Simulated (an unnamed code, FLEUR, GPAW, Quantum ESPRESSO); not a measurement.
BaFeO3: programs and potentials compared

```xyz
5
Lattice="4.0200 0.0000 0.0000 0.0000 4.0200 0.0000 0.0000 0.0000 4.0200" Properties=species:S:1:pos:R:3 pbc="T T T"
Ba    0.0000    0.0000    0.0000
Fe    2.0100    2.0100    2.0100
O     2.0100    0.0000    2.0100
O     0.0000    2.0100    2.0100
O     2.0100    2.0100    0.0000
```

Alike in all runs: task single point; functional PBEsol; k mesh 7 × 7 × 7; occupations fermi-dirac, width 0.05 eV; collinear spin, ferromagnetic start; no spin-orbit coupling. Pressure is positive in compression and, in plane waves, holds the error of the finite cutoff.

```json
{"program and potentials": "GPAW, PAW data sets generated for this functional", "plane-wave cutoff (eV)": "800", "notes": "7.2 valence electrons an atom on average", "pressure (GPa)": "-10.46", "net moment per atom (μB)": "0.77"}
{"program and potentials": "Quantum ESPRESSO, GBRV 1.5 PBEsol", "plane-wave cutoff (eV)": "762", "notes": "8.8 valence electrons an atom on average", "pressure (GPa)": "-11.29", "net moment per atom (μB)": "0.77"}
{"program and potentials": "unnamed code, all-electron LAPW, scalar-relativistic", "plane-wave cutoff (eV)": "-", "notes": "-", "pressure (GPa)": "-12.28", "net moment per atom (μB)": "0.77"}
{"program and potentials": "FLEUR, all-electron, FLAPW", "plane-wave cutoff (eV)": "-", "notes": "-", "pressure (GPa)": "-", "net moment per atom (μB)": "0.77"}
```

The pressure spans -12.28 (unnamed code, all-electron LAPW, scalar-relativistic) to -10.46 GPa (GPAW, PAW data sets generated for this functional), with all-electron results at -12.28. All agree on the net moment per atom. The cell lies far from this level's equilibrium. The state is the one that the start led to, which needn't be the lowest.

The functional is the same throughout but for its coding, so the spread measures potentials, basis and numerics; runs on potential files found faulty are left out.

Wall-clock times with 5 atoms in the input: PBEsol single point in the unnamed code, 33 s on 4 threads. Each time covers all that its run computed. The hosts were shared with other jobs. The unnamed code was a development build. The version of Quantum ESPRESSO was 7.5.
